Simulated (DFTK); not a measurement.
# ZrO2 (Fm-3m) in DFTK: reference runs

Reference runs on ZrO2: the cell as given.

Everything below comes from runs of DFTK 0.8.2. Logs are shortened: lines on timing, memory, paths and dates and some standing lists are left out, and cuts for length are marked.

### Step 1. The crystal as given

It takes space group Fm-3m (No. 225, cubic). The conventional cell has a = 5.090 Å, b = 5.090 Å, c = 5.090 Å, α = 90.00°, β = 90.00°, γ = 90.00°. Around Zr (site symmetry m-3m) lie 8 O at 2.20 Å. Around O (site symmetry -43m) lie 4 Zr at 2.20 Å.

Measurements of this composition are mostly on another form, of space group No. 14.

### Step 2. Single point, PBE

run.jl

```julia
using DFTK
using PseudoPotentialData
using Unitful, UnitfulAtomic
using LinearAlgebra, Printf
include("save.jl")
disable_threading()

# lattice vectors are the columns
lattice = austrip(1u"Å") * [           0.0   2.5450727058   2.5450727058;
             2.5450727058            0.0   2.5450727058;
             2.5450727058   2.5450727058            0.0]
symbols   = [:Zr, :O, :O]
positions = [[0.0, 0.0, 0.0],
             [0.75, 0.75, 0.75],
             [0.25, 0.25, 0.25]]
pseudopotentials = PseudoFamily("dojo.nc.sr.pbe.v0_4_1.standard.upf")
elements = Dict(s => ElementPsp(s, pseudopotentials) for s in unique(symbols))
atoms    = [elements[s] for s in symbols]

build_model(lattice, positions; symmetries=true) =
    model_DFT(lattice, atoms, positions;
              functionals=PBE(),
              temperature=austrip(0.05u"eV"),
              smearing=Smearing.FermiDirac(),
              symmetries)
Ecut  = 42.0  # hartree
kgrid = [9, 9, 9]
tol   = 1e-6
to_GPa = ustrip(uconvert(u"GPa", 1u"hartree/bohr^3"))

model = build_model(lattice, positions)
basis = PlaneWaveBasis(model; Ecut, kgrid)
display(basis)
scfres = self_consistent_field(basis;
                               tol,
                               nbandsalg=AdaptiveBands(model; n_bands_converge=17))
display(scfres.energies)
@printf "Fermi level: %.6f eV\n" ustrip(auconvert(u"eV", something(scfres.εF, NaN)))
forces = compute_forces_cart(scfres)
println("Forces (eV/Å)")
for (s, f) in zip(symbols, forces)
    @printf "%-3s %12.6f %12.6f %12.6f\n" s ustrip.(auconvert.(u"eV/Å", f))...
end
stress = compute_stresses_cart(scfres)
println("Stress (GPa)")
display(round.(stress * to_GPa; digits=4))
println("Levels at the first k-point (eV): ", round.(ustrip.(auconvert.(u"eV", scfres.eigenvalues[1][1:scfres.n_bands_converge])); digits=4))
save_scf!(scfres; forces, stress)
```

Potentials or basis: dojo.nc.sr.pbe.v0_4_1.standard.upf (PBE).

Started as:

```console
julia --threads=1 run.jl  # save.jl only writes the numbers to a file and isn't shown; printed stress counts tension as positive; times include loading and compiling
```

Output:

```text
PlaneWaveBasis discretization:

    Ecut                 : 42.0 Ha
    fft_size             : (45, 45, 45), 91125 total points
    kgrid                : MonkhorstPack([9, 9, 9])
    num.   red. kpoints  : 729
    num. irred. kpoints  : 35

    Discretized Model(gga_x_pbe+gga_c_pbe, 3D):
        lattice (in Bohr)    : [0         , 4.80949   , 4.80949   ]
                               [4.80949   , 0         , 4.80949   ]
                               [4.80949   , 4.80949   , 0         ]
        unit cell volume     : 222.5 Bohr³

        atoms                : O₂Zr
        pseudopot. family    : PseudoFamily("dojo.nc.sr.pbe.v0_4_1.standard.upf")

        num. electrons       : 24
        spin polarization    : none
        temperature          : 0.0018375 Ha
        smearing             : DFTK.Smearing.FermiDirac()

        terms                : Kinetic()
                               AtomicLocal()
                               AtomicNonlocal()
                               Ewald(nothing)
                               PspCorrection()
                               Hartree()
                               Xc(gga_x_pbe, gga_c_pbe)
                               Entropy()
n     Energy            log10(ΔE)   log10(Δρ)   Diag   Δtime
---   ---------------   ---------   ---------   ----   ------
  1   -83.63305033577                   -0.37    4.8    8.25s
  2   -83.68408705120       -1.29       -0.39    3.2    5.88s
  3   -83.85926820685       -0.76       -0.70    3.6    5.91s
  4   -83.90335467815       -1.36       -1.24    2.9    5.81s
  5   -83.90597286074       -2.58       -1.62    2.0    4.26s
  6   -83.90657267852       -3.22       -2.12    1.9    4.42s
  7   -83.90663072297       -4.24       -2.68    1.5    3.29s
  8   -83.90663506229       -5.36       -3.15    2.1    5.06s
  9   -83.90663544828       -6.41       -3.89    2.1    4.49s
 10   -83.90663545329       -8.30       -3.90    2.9    5.00s
 11   -83.90663546948       -7.79       -4.67    1.1    3.16s
 12   -83.90663547008       -9.22       -5.22    2.9    5.53s
 13   -83.90663547010      -10.73       -5.51    1.9    4.08s
 14   -83.90663547011      -11.19       -6.00    1.2    3.78s
Energy breakdown (in Ha):
    Kinetic             36.5926995
    AtomicLocal         -51.4753398
    AtomicNonlocal      0.1775495
    Ewald               -67.5616558
    PspCorrection       3.3642999
    Hartree             13.4730068
    Xc                  -18.4771956
    Entropy             -0.0000000

    total               -83.906635470109
Fermi level: 10.062858 eV
Forces (eV/Å)
Zr      0.000000     0.000000     0.000000
O      -0.000000    -0.000000    -0.000000
O       0.000000     0.000000     0.000000
Stress (GPa)
3×3 StaticArraysCore.SMatrix{3, 3, Float64, 9} with indices SOneTo(3)×SOneTo(3):
 -3.2571  -0.0     -0.0
 -0.0     -3.2571  -0.0
 -0.0     -0.0     -3.2571
Levels at the first k-point (eV): [-39.6851, -17.5066, -17.5066, -17.5066, -9.7281, -7.1585, 3.1866, 3.1866, 3.1866, 7.874, 7.874, 7.874, 11.7708, 11.7708, 15.016, 17.7572, 17.7572]
```

It took 2.1 min on 1 thread of AMD EPYC 9R14 (Zen 4), shared host; peak memory 1.8 GiB.

Results:

```yaml
Free_energy: -2283.2159 eV
Pressure: 3.3 GPa
Band_gap_on_the_k_mesh: 3.42 eV, indirect (least direct gap 3.90 eV)
```

Caveat: an odd mesh through Γ misses points on the zone boundary, where band edges often lie. As with any semilocal functional, this PBE gap is likely too small.
